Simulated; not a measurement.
# YTe: course of a relaxation

The calculation used an electronic-structure code, DFT PBE, scalar-relativistic, plane waves, PAW. Settings: 420 eV cutoff, 12×12×12 k-mesh, Gaussian smearing of 0.10 eV, no spin polarisation.

What was changed: relaxed at 15 GPa.

A cell with an odd number of electrons and no spin polarisation is a metal by construction and may be lower with spin.

Other phases may be more stable at this pressure.

Input:

```yaml
crystal:
  lattice:
    - [0.0, 2.9101170201, 2.9101170201]
    - [2.9101170201, 0.0, 2.9101170201]
    - [2.9101170201, 2.9101170201, 0.0]
  atoms:
    - { symbol: "Y", position: [0.0, 0.0, 0.0] }
    - { symbol: Te, position: [0.5, 0.5, 0.5] }
basis:
  ecutwfc: 420
kpoints:
  mp_grid: { grid: [12, 12, 12] }
hamiltonian:
  xc: pbe
scf:
  occupations: { method: gaussian, width: 0.1 }
output:
  forces: true
  stress: true
  eigenvalues: true
relax:
  adjacent_minimum: "off"
  f_tol: 0.008
  max_steps: 50
  cell: { stress_tol: 0.08, p_target: 15.0 }
```

F is the free energy. Steps run on the plane waves of an earlier cell, but the last one, and at times one on the way, on a freshly chosen basis, so a repeated geometry can differ a little in energy. The relaxation lowers the enthalpy F + PV at the target pressure, so F itself can rise.

Steps:

```tsv
step	F − F(1) (eV)	largest force component (eV/Å)	V (Å³/atom)	P (GPa)
1	0.0000	0.000	24.645	15.74
2	-0.0896	0.000	25.140	13.37
3	-0.0291	0.000	24.797	14.99
4	-0.0292	0.000	24.797	14.99
```

Relaxed structure:

```xyz
2
Lattice="0.0000 2.9161 2.9161 2.9161 0.0000 2.9161 2.9161 2.9161 0.0000" Properties=species:S:1:pos:R:3 pbc="T T T"
Y     0.0000    0.0000    0.0000
Te    2.9161    2.9161    2.9161
```

Symmetry: Fm-3m, No. 225, cubic system. Conventional cell: a = 5.832 Å, b = 5.832 Å, c = 5.832 Å, α = 90.00°, β = 90.00°, γ = 90.00°. Y (site symmetry m-3m) has 6 Te at 2.92 Å as nearest neighbours. Te (site symmetry m-3m) is surrounded by 6 Y at 2.92 Å.

The run converged. The run took roughly 16 core-seconds.